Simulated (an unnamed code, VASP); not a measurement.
## One calculation of BAs, two programs

File INCAR:

```
SYSTEM = BAs
PREC = Accurate
ENCUT = 520
EDIFF = 1E-7
ISMEAR = 0
SIGMA = 0.05
LREAL = .False.
LASPH = .True.
NELM = 100
ALGO = Normal
ISIF = 2
LWAVE = .False.
LCHARG = .False.
GGA = PS
NBANDS = 11
```

KPOINTS

```
Automatic mesh
0
Gamma
  12 12 12
  0 0 0
```

File POSCAR:

```
BAs
1.0
    0.0000000000      2.3839417728      2.3839417728
    2.3839417728      0.0000000000      2.3839417728
    2.3839417728      2.3839417728      0.0000000000
B As
1 1
Direct
    0.0000000000      0.0000000000      0.0000000000
    0.7248316000      0.7751684000      0.7751684000
```

Input for the unnamed code:

```yaml
crystal:
  lattice:
    - [0.0, 2.3839417728, 2.3839417728]
    - [2.3839417728, 0.0, 2.3839417728]
    - [2.3839417728, 2.3839417728, 0.0]
  atoms:
    - { symbol: B, position: [0.0, 0.0, 0.0] }
    - { symbol: As, position: [0.7248316, 0.7751684, 0.7751684] }
basis:
  ecutwfc: 420
  ecutrho_ratio: 4
kpoints:
  mp_grid: { grid: [12, 12, 12] }
hamiltonian:
  xc: pbesol
scf:
  occupations: { method: gaussian, width: 0.05 }
output:
  forces: true
  stress: true
  eigenvalues: true
```

Alike in both runs: task single point; functional PBEsol; k mesh 12 × 12 × 12; occupations gaussian, width 0.05 eV; no spin polarisation.

```csv
,VASP,unnamed code
version,VASP 6.6.1,unnamed code
potentials or method,"VASP PAW PBE potentials, release 64 (B, As)","scalar-relativistic, plane waves, PAW"
plane-wave cutoff (eV),520,420
valence electrons in the cell,8,18
```

VASP gave:

```
pressure (GPa)                                  : 1.8
largest component of the traceless stress (GPa) : 5.60
rms of the force components (eV/Å)              : 1.146
```

Question: What did the unnamed code give for the same quantities?

Answer: Pressure (GPa): 0.9; largest component of the traceless stress (GPa): 5.31; rms of the force components (eV/Å): 1.128.

Atom by atom the forces differ by 0.018 eV/Å (rms over components). The two sets of potentials don't hold the same shells in valence.

Caveats: the PAW data sets were made with another functional, which shifts forces and pressure a little (VASP).
